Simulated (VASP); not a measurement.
Runs of VASP 6.6.1 on GaAgS2. It takes space group Cc (No. 9, monoclinic). The conventional cell has a = 8.133 Å, b = 8.134 Å, c = 6.595 Å, α = 90.00°, β = 127.99°, γ = 90.00°. Around Ag (site symmetry 1) lie 4 S at 2.55 to 2.56 Å. Ga (site symmetry 1) has 4 S at 2.29 Å as nearest neighbours. Around S (site symmetry 1) lie 2 Ga at 2.29 Å and 2 Ag at 2.55 to 2.56 Å. S (site symmetry 1) is surrounded by 2 Ga at 2.29 Å and 2 Ag at 2.55 Å. The cell comes from a database or a generator and needn't be the stable form of this composition.

```tsv
task	level	potentials or basis	cell	cutoff (eV)	smearing	gap on the mesh (eV)	pressure (GPa)	largest force (eV/Å)
single point	PBEsol	VASP PAW PBE potentials, release 64 (Ag, Ga_d, S)	as given	520	gaussian 0.02 eV	0.98	-1.6	0.28
optical spectrum	TPSS+D2	VASP PAW PBE potentials, release 64 (Ag, Ga, S)	as given	500	fermi-dirac 0.1 eV	1.25	(b)	0.22
relaxation of cell and atoms	LDA	VASP PAW LDA potentials, release 64 (Ag, Ga_d, S)	relaxed	600	fermi-dirac 0.1 eV	(a)	0.0	-
single point	MS2	VASP PAW PBE potentials, release 64 (Ag, Ga_d, S)	as given	520	gaussian 0.1 eV	1.39	-0.6	0.06
```

Alike in all rows: no spin polarisation; k mesh 5 × 5 × 5.

Q: Estimate the missing entries.

A: (a) 0.95; (b) -2.4.

Caveats: the PAW data sets were made with another functional, which shifts forces and pressure a little (some runs); spectra need much finer meshes, so this one isn't converged (some runs); independent-particle spectra lack excitons (some runs).

A k mesh can miss the band edges, and the runs leave out spin-orbit coupling on Ag, Ga.

The runs don't all hold the same shells in valence.

Run times: 4 timed runs behind this (inputs of 8 atoms) needed 4.3 to 42 min of wall time each, on one MPI rank of AMD EPYC 9R45 (Zen 5). For example: PBEsol single point, 4.3 min; MS2 single point, 23 min; LDA cell relaxation, 42 min. Launch command of the longest: `mpirun -np 1 vasp_std > vasp.out`. Each time covers all that its run computed. The hosts were shared with other jobs.
